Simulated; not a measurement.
## One atom moved over a plane in ZnPt

Level of theory: DFT PBEsol, scalar-relativistic, plane waves, PAW. The runs took a 420 eV cutoff, a Γ-centred 16×16×14 mesh and Gaussian smearing (0.15 eV). Spin–orbit coupling is left out, which can shift energies with elements as heavy as these. No spin polarisation. Energies are free energies at this smearing, counted from the undisturbed cell; pressure is positive in compression.

Reference structure (as given, not relaxed at this level; it stands at -5.9 GPa, and it needn't be the usual structure):

```
CELL_PARAMETERS angstrom
2.86400 0.00000 0.00000
0.00000 2.86400 0.00000
0.00000 0.00000 3.51000
ATOMIC_POSITIONS crystal
Zn 0.50000 0.50000 0.50000
Pt 0.00000 0.00000 0.00000
```

Atom 1 (Zn) is moved by p along (0.000, 1.000, 0.000) and q along (0.000, 0.000, 1.000) (Å), all else fixed. Points are written (p, q).

p was sampled at -0.450, -0.225, 0.000, 0.225, 0.450 and q at -0.450, -0.225, 0.000, 0.225, 0.450.

Where on the computed points is the energy highest, and how high?

At (-0.450, -0.450), (-0.450, 0.450), (0.450, -0.450), (0.450, 0.450): 1.66 eV/cell.

Away from (0, 0), which computed point is lowest?

(-0.225, 0.000), (0.225, 0.000): 0.10 eV/cell.

The map, in eV/cell:

| p \ q | -0.450 | -0.225 | 0.000 | 0.225 | 0.450 |
| --- | --- | --- | --- | --- | --- |
| -0.450 | 1.66 | 0.69 | 0.38 | 0.69 | 1.66 |
| -0.225 | 0.93 | 0.30 | 0.10 | 0.30 | 0.93 |
| 0.000 | 0.68 | 0.16 | 0.00 | 0.16 | 0.68 |
| 0.225 | 0.93 | 0.30 | 0.10 | 0.30 | 0.93 |
| 0.450 | 1.66 | 0.69 | 0.38 | 0.69 | 1.66 |

Run times: 9 of the runs behind this (PBEsol single point; inputs of 2 atoms) took 10 to 48 s of wall time each (median 26 s), on one thread of Arm Neoverse V1 or Arm Neoverse V2. Launch command: `dft run input.yaml --threads 1 --pin off --max-ram 2560MiB --backend cpu --events-out ev --progress --plain --runs-dir out`. The hosts were shared, so the times are rough. The program was a development build.
